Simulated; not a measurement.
## SbAs: frozen-core PAW against all-electron methods

```
Sb As
1.0
     2.01275    1.16206    3.61233
    -2.01275    1.16206    3.61233
     0.00000   -2.32412    3.61233
Sb As
1 1
Direct
  0.50000 0.50000 0.50000
  0.00000 0.00000 0.00000
```

Atom numbers follow the list: Sb1, As2.

The cell comes from COD entry 9001315, which wasn't checked; take it as a given geometry.

No spin–orbit coupling, which matters for the heavy atoms here.

All numbers are computed: DFT, r2SCAN, PAW with the program's default frozen-core files, scalar-relativistic; DFT, r2SCAN, all-electron LAPW, scalar-relativistic.

For PAW: a Γ-centred 10×10×10 k mesh, Fermi–Dirac smearing of 0.05 eV, cutoff 500 eV, no spin polarisation; the PAW files were made with PBE, and the program remakes their frozen cores for this functional. LAPW targets a basis error of 0.5 meV/atom. The runs share mesh, smearing and spin set-up. Plane-wave (PAW) pressures include the program's estimate of the Pulay term.

Stress and pressure are positive in compression.

Levels count from the Fermi level.

PAW results:

```json
{"quantity": "pressure (GPa)", "PAW": "-2.63"}
{"quantity": "stress xx (GPa)", "PAW": "-0.93"}
{"quantity": "stress zz (GPa)", "PAW": "-6.03"}
{"quantity": "highest filled level at L (eV)", "PAW": "-0.160"}
{"quantity": "lowest empty level at L (eV)", "PAW": "0.047"}
{"quantity": "highest filled level at T (eV)", "PAW": "-0.622"}
{"quantity": "lowest empty level at T (eV)", "PAW": "0.289"}
{"quantity": "highest filled level at S2 (eV)", "PAW": "-2.909"}
{"quantity": "lowest empty level at S2 (eV)", "PAW": "3.151"}
```

(1) What does all-electron LAPW give for the same quantities?

## Answers

(1) 
```json
{"quantity": "pressure (GPa)", "LAPW": "-2.63"}
{"quantity": "stress xx (GPa)", "LAPW": "-0.93"}
{"quantity": "stress zz (GPa)", "LAPW": "-6.03"}
{"quantity": "highest filled level at L (eV)", "LAPW": "-0.161"}
{"quantity": "lowest empty level at L (eV)", "LAPW": "0.046"}
{"quantity": "highest filled level at T (eV)", "LAPW": "-0.623"}
{"quantity": "lowest empty level at T (eV)", "LAPW": "0.287"}
{"quantity": "highest filled level at S2 (eV)", "LAPW": "-2.909"}
{"quantity": "lowest empty level at S2 (eV)", "LAPW": "3.150"}
```

Of two timed runs behind this (inputs of 2 atoms), the shorter took 11 s of wall time and the longer 24 s, on one thread (processor not recorded). The program was a development build.
